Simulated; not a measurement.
SiO$_{2}$ (P3_121), comparing deformations

These are results of an electronic-structure code, DFT r2SCAN, scalar-relativistic, plane waves, PAW, not measurements. The runs took a 500 eV cutoff, a Γ-centred 6×6×4 mesh and Gaussian smearing (0.05 eV). No spin polarisation. Energies are free energies at this smearing, counted from the undisturbed cell; pressure is positive in compression.

Zero of the scan (relaxed at this level):

```yaml
crystal:
  lattice:
    - [4.92497, 0.00000, 0.00000]
    - [-2.46248, 4.26515, 0.00000]
    - [0.00000, 0.00000, 5.41747]
  atoms:
    - { symbol: Si, position: [0.46935, 0.00000, 0.33333] }
    - { symbol: Si, position: [0.00000, 0.46935, 0.66667] }
    - { symbol: Si, position: [0.53065, 0.53065, 0.00000] }
    - { symbol: O, position: [0.41339, 0.26840, 0.21493] }
    - { symbol: O, position: [0.73160, 0.14499, 0.54827] }
    - { symbol: O, position: [0.85501, 0.58661, 0.88160] }
    - { symbol: O, position: [0.26840, 0.41339, 0.78507] }
    - { symbol: O, position: [0.14499, 0.73160, 0.45173] }
    - { symbol: O, position: [0.58661, 0.85501, 0.11840] }
```

The cell is strained by ε times a Voigt pattern (xx, yy, zz, yz, xz, xy; engineering shear) with fractional coordinates fixed. τ = (1/V0) dE/dε comes from the stress tensor. Of each scan, only the three points used here are listed.

| pattern | ε | τ (GPa) |
| --- | --- | --- |
| (0, 1, 0, 0, 0, 0) | -0.0250 | -9.31 |
| (0, 1, 0, 0, 0, 0) | 0.0000 | 0.04 |
| (0, 1, 0, 0, 0, 0) | 0.0250 | 8.35 |
| (1, 1, 0, 0, 0, 0) | -0.0250 | -24.07 |
| (1, 1, 0, 0, 0, 0) | 0.0000 | 0.08 |
| (1, 1, 0, 0, 0, 0) | 0.0250 | 20.66 |
| (0, 0, 1, 0, 0, 0) | -0.0250 | -7.97 |
| (0, 0, 1, 0, 0, 0) | 0.0000 | 0.00 |
| (0, 0, 1, 0, 0, 0) | 0.0250 | 7.28 |

Question: Which constants do the scans give, and which deformation costs least for the same size of strain tensor?

Answer: The slope dτ/dε at zero (parabola through three points) is pᵀCp: (0, 1, 0, 0, 0, 0) gives C22 = 353 GPa; (1, 1, 0, 0, 0, 0) gives C11 + C22 + 2 C12 = 895 GPa; (0, 0, 1, 0, 0, 0) gives C33 = 305 GPa. The size of the strain tensor, ε:ε, is ε² times 1.0, 2.0, 1.0. Per unit of it the stiffnesses are 353, 447, 305 GPa, so (0, 0, 1, 0, 0, 0) is the softest of these: at ε:ε = (1 %)² the quadratic term costs 1.20 meV/atom against 1.76 for the stiffest. These are clamped-ion values.

Forces appear on the atoms along this scan, and letting them relax would lower the energy and soften the response.

Time and hardware: 34 of the runs behind this (r2SCAN single point; inputs of 9 atoms) took 6.8 to 13 s of wall time each (median 9.7 s), on 2 threads of various AMD EPYC and Intel Xeon processors. Launch command: `dft run input.yaml --threads 2 --pin off --max-ram 5120MiB --backend cpu --events-out ev --progress --plain --runs-dir out`. The hosts were shared, so the times are rough. The program was a development build.
